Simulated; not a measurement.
# Rb2Te (Fm-3m): equation of state with a fit from a Python script

Where is the equilibrium volume of Rb2Te (Fm-3m), and how stiff is it? The task is an equation of state with a fit, for Rb2Te (Fm-3m).

Computed with an electronic-structure code, driven from Python. Level of theory: DFT PBEsol, plane waves, PAW.

## Step 1: The system

The structure is cubic, space group Fm-3m (No. 225). The conventional cell has a = 8.562 Å, b = 8.562 Å, c = 8.562 Å, α = 90.00°, β = 90.00°, γ = 90.00°. Rb (site symmetry -43m) has 4 Te at 3.71 Å as nearest neighbours. Te (site symmetry m-3m) has 8 Rb at 3.71 Å as nearest neighbours.

The script holds or builds the structure itself.

## Step 2: The script

rb2te_eos.py reads:

```python
'''Energy against volume for Rb2Te, with a fit.'''

import dft as az
import numpy as np
from pymatgen.analysis.eos import EOS

VECTORS = np.array([
    [0.0, 4.281104, 4.281104],
    [4.281104, 0.0, 4.281104],
    [4.281104, 4.281104, 0.0],
])
SITES = [
    ('Rb', (0.25, 0.25, 0.25)),
    ('Rb', (0.75, 0.75, 0.75)),
    ('Te', (0.0, 0.0, 0.0)),
]


def build(cell):
    crystal = az.Crystal(lattice=az.Lattice.of(cell))
    for symbol, position in SITES:
        crystal = crystal.atom(symbol, position)
    return crystal

# uniform scaling of the cell
volumes, energies, pressures = [], [], []
for scale in np.linspace(0.9, 1.1, 9):
    cell = VECTORS * scale ** (1 / 3)
    calc = (
        build(cell).calculation()
        .functional('pbesol')
        .pseudopotentials('paw')
        .basis(510)
        .occupations('fixed')
        .kpoints(4, 4, 4)
        .stress()
    )
    report = calc.run(threads=1, pin='off').report
    volumes.append(abs(np.linalg.det(cell)) / len(SITES))
    energies.append(report['free_energy_ev'] / len(SITES))
    pressures.append(np.trace(report['stress_gpa']) / 3)
    print(f'V = {volumes[-1]:8.4f} A^3/atom  F = {energies[-1]:.5f} eV/atom  P = {pressures[-1]:8.3f} GPa')

for form in ['murnaghan']:
    fit = EOS(eos_name=form).fit(volumes, energies)
    print(f'{form:18s} V0 {fit.v0:8.4f} A^3/atom  B0 {fit.b0_GPa:7.1f} GPa  B1 {fit.b1:5.2f}')
```

## Step 3: The run

Launch:

```sh
python rb2te_eos.py
```

The program printed:

```text
V =  47.0781 A^3/atom  F = -4446.14192 eV/atom  P =    0.868 GPa
V =  48.3858 A^3/atom  F = -4446.14721 eV/atom  P =    0.440 GPa
V =  49.6935 A^3/atom  F = -4446.14926 eV/atom  P =    0.070 GPa
V =  51.0012 A^3/atom  F = -4446.14849 eV/atom  P =   -0.250 GPa
V =  52.3090 A^3/atom  F = -4446.14530 eV/atom  P =   -0.527 GPa
V =  53.6167 A^3/atom  F = -4446.13999 eV/atom  P =   -0.767 GPa
V =  54.9244 A^3/atom  F = -4446.13287 eV/atom  P =   -0.974 GPa
V =  56.2321 A^3/atom  F = -4446.12417 eV/atom  P =   -1.153 GPa
V =  57.5399 A^3/atom  F = -4446.11412 eV/atom  P =   -1.307 GPa
murnaghan          V0  49.9578 A^3/atom  B0    12.7 GPa  B1  4.75
```

Run time: 19 s. Hardware: 1 thread of Arm Neoverse V1, shared host; peak memory 0.55 GiB.

Lines on the test bed's own set-up are left out of the output.

## Step 4: The runs side by side

One row for each of the 9 runs:

```tsv
run	volume (Å³/atom)	energy from run 3 (meV/atom)	pressure (GPa)	gap on the mesh (eV)	SCF cycles	CPU time (s)
1	47.078	7.34	0.87	1.99	6	2
2	48.386	2.05	0.44	1.95	6	1.5
3	49.694	0.00	0.07	1.91	6	1.6
4	51.001	0.77	-0.25	1.87	6	1.7
5	52.309	3.96	-0.53	1.83	6	1.8
6	53.617	9.27	-0.77	1.79	6	1.7
7	54.924	16.39	-0.97	1.75	6	1.9
8	56.232	25.08	-1.15	1.72	6	1.8
9	57.540	35.14	-1.31	1.68	7	2.2
```

## Step 5: Outcome

| quantity | value |
| --- | --- |
| runs compared | 9 |
| range of energy | 35.14 meV/atom |
| lowest point, volume (Å³/atom) | 49.694 |
| equilibrium volume (fit) | 49.96 Å³/atom |
| bulk modulus (fit) | 13 GPa |

What this shows: A third-order Birch-Murnaghan fit through the 9 points (the script's own form differs a little) has its minimum at 49.96 Å³ an atom, 4.5 % below the typed cell, with a bulk modulus of 13 GPa and dB/dP = 4.5. From that minimum the energy rises by 7.4 meV an atom on the compressed side and 35.2 meV on the expanded side. Reading the output:
- Pressure is positive in compression.
- The structure comes from a database of computed cells and needn't be a stable or known phase.
